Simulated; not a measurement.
**Si on a Sn site in ZnSnO₃**

These are results of an electronic-structure code, DFT PBE, scalar-relativistic, plane waves, PAW, not measurements. (420 eV cutoff, 2×2×2 k-mesh, shifted by half a step, Gaussian smearing of 0.01 eV, collinear spin in charge +1, -1 alone)

Host crystal, relaxed:

```
Zn Sn O
1.0
     2.68581    1.55065    4.75938
    -2.68581    1.55065    4.75938
     0.00000   -3.10131    4.75938
Zn Sn O
2 2 6
Direct
  0.36636 0.36636 0.36636
  0.63364 0.63364 0.63364
  0.15017 0.15017 0.15017
  0.84983 0.84983 0.84983
  0.05055 0.44547 0.75978
  0.75978 0.05055 0.44547
  0.44547 0.75978 0.05055
  0.94945 0.55453 0.24022
  0.55453 0.24022 0.94945
  0.24022 0.94945 0.55453
```

Supercell of 40 atoms, rows in host cell vectors: -1 -1 1; -1 1 -1; 1 -1 -1. Atoms relax at the host's cell, keeping the symmetry that the supercell leaves at the site. The cell is small, so energies carry finite-size errors of tenths of an eV. The host's Kohn–Sham gap is 1.32 eV.

Defect: Si on a Sn site at (0.150, 0.150, 0.150) of the host cell, charge 0.

Give the relaxed supercell.

```xyz
40
Lattice="0.0000 -6.2026 -4.7594 -5.3716 3.1013 -4.7594 5.3716 3.1013 -4.7594" Properties=species:S:1:pos:R:3 pbc="T T T"
Zn    2.6858    1.5507   -4.2819
Zn   -2.7062    1.4163   -4.2384
Zn   -0.1062   -3.0165   -4.2384
Zn    0.1265    0.0495   -8.9978
Zn   -2.6858   -1.5507  -10.0273
Zn    2.7170   -1.6435  -10.0857
Zn   -0.0960    3.1207  -10.0857
Zn    0.0648    0.0734   -5.3264
Si    2.6858    1.5507   -7.2152
Sn   -2.6651    1.5592   -7.3756
Sn   -0.0029   -3.1236   -7.3756
Sn   -0.0178    0.0137  -12.1350
Sn   -2.6858   -1.5507   -6.9173
Sn    2.6588   -1.4669   -6.9397
Sn    0.0861    3.0829   -6.9397
Sn   -0.0590   -0.0653   -2.1803
O     1.5758   -0.0854   -3.5749
O     1.8441    2.8700   -8.1013
O     4.2837   -1.5791   -8.3402
O    -1.0327   -1.5618   -8.2954
O    -0.7139    4.5087   -8.3343
O    -0.7743    1.3980   -3.5809
O    -3.5028   -0.1135   -8.2954
O     1.9641    0.1621   -8.1013
O     1.8239   -2.8727   -8.3343
O    -3.5220   -2.9767   -8.2954
O    -1.1224   -1.4814   -3.3419
O    -0.8236    1.7317   -8.3402
O    -1.6708    0.0758  -10.7941
O    -1.6386   -3.0925   -5.9819
O    -4.3019    1.5627   -5.9690
O     1.2047    1.5937   -6.0107
O    -1.7848    2.9597   -6.0347
O     3.4637    2.8118   -6.0107
O     0.8269    1.4147  -10.7413
O     0.8185   -1.7078   -5.9690
O     0.7698   -4.5862   -6.0347
O     0.7976   -1.4056  -10.7284
O     3.3891    0.2464   -6.0107
O    -1.8741    0.1272   -5.9819
```
Around the defect: 3 O at 1.80 Å, 3 O at 1.91 Å, 1 Zn at 2.93 Å. The run ended with a moment of 0.00 μB (no spin polarisation).

Wall-clock times with 40 atoms in the input, where recorded: PBE single point, 3.1 s on 4 threads of Intel Xeon Platinum 8488C (Sapphire Rapids); PBE relaxation (3 runs), 1.8 to 3.7 min each on 4 threads of Arm Neoverse V1. Launch command: `dft run input.yaml --threads 4 --pin off --max-ram 10240MiB --backend cpu --events-out ev --progress --plain --runs-dir out`. Each time covers all that its run computed. The machines were shared with other jobs. The program was a development build.
